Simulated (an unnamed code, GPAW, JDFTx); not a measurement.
MnPt: 3 runs at one level of theory

```
CELL_PARAMETERS angstrom
2.83000 0.00000 0.00000
0.00000 2.83000 0.00000
0.00000 0.00000 3.66000
ATOMIC_POSITIONS crystal
Pt 0.51022 0.50719 0.50277
Mn 0.00312 0.00425 0.99093
```

Atoms were shifted at random by some hundredths of an Å from the given cell, which wasn't relaxed again for these runs.

Alike in all runs: task single point; functional PBEsol; k mesh 9 × 9 × 7; occupations fermi-dirac, width 0.05 eV; collinear spin, ferromagnetic start; no spin-orbit coupling. Pressure is positive in compression and, in plane waves, holds the error of the finite cutoff.

| program and potentials | plane-wave cutoff (eV) | notes | pressure (GPa) | net moment per atom (μB) | largest force (eV/Å) |
| --- | --- | --- | --- | --- | --- |
| unnamed code, all-electron LAPW, scalar-relativistic | - | - | -3.94 | 2.07 | 0.320 |
| JDFTx, PseudoDojo-SR-PBEsol-0.4.1-standard with smoothed tails | 1306 | 16.5 valence electrons an atom on average | -3.24 | 2.10 | 0.322 |
| GPAW, PAW data sets generated for this functional | 600 | 15.5 valence electrons an atom on average | -3.49 | 2.05 | 0.332 |

Force on atom 1 (Pt), eV/Å:

```csv
program and potentials,x,y,z
"unnamed code, all-electron LAPW, scalar-relativistic",-0.081,-0.034,-0.308
"JDFTx, PseudoDojo-SR-PBEsol-0.4.1-standard with smoothed tails",-0.082,-0.034,-0.309
"GPAW, PAW data sets generated for this functional",-0.084,-0.035,-0.320
```

The pressure spans -3.94 (unnamed code, all-electron LAPW, scalar-relativistic) to -3.24 GPa (JDFTx, PseudoDojo-SR-PBEsol-0.4.1-standard with smoothed tails), with all-electron results at -3.94. The net moment per atom spans 2.05 (GPAW, PAW data sets generated for this functional) to 2.10 μB (JDFTx, PseudoDojo-SR-PBEsol-0.4.1-standard with smoothed tails), with all-electron results at 2.07. The state is the one that the start led to, which needn't be the lowest.

Differences between rows come from potentials, basis sets and numerical settings, since the functional is the same but for its coding. Runs on potential files found faulty are left out.

Wall-clock times with 2 atoms in the input: PBEsol single point in the unnamed code, 3.9 min on 2 threads of Arm Neoverse V1. Each time covers all that its run computed. The hosts were shared with other jobs. The unnamed code was a development build.
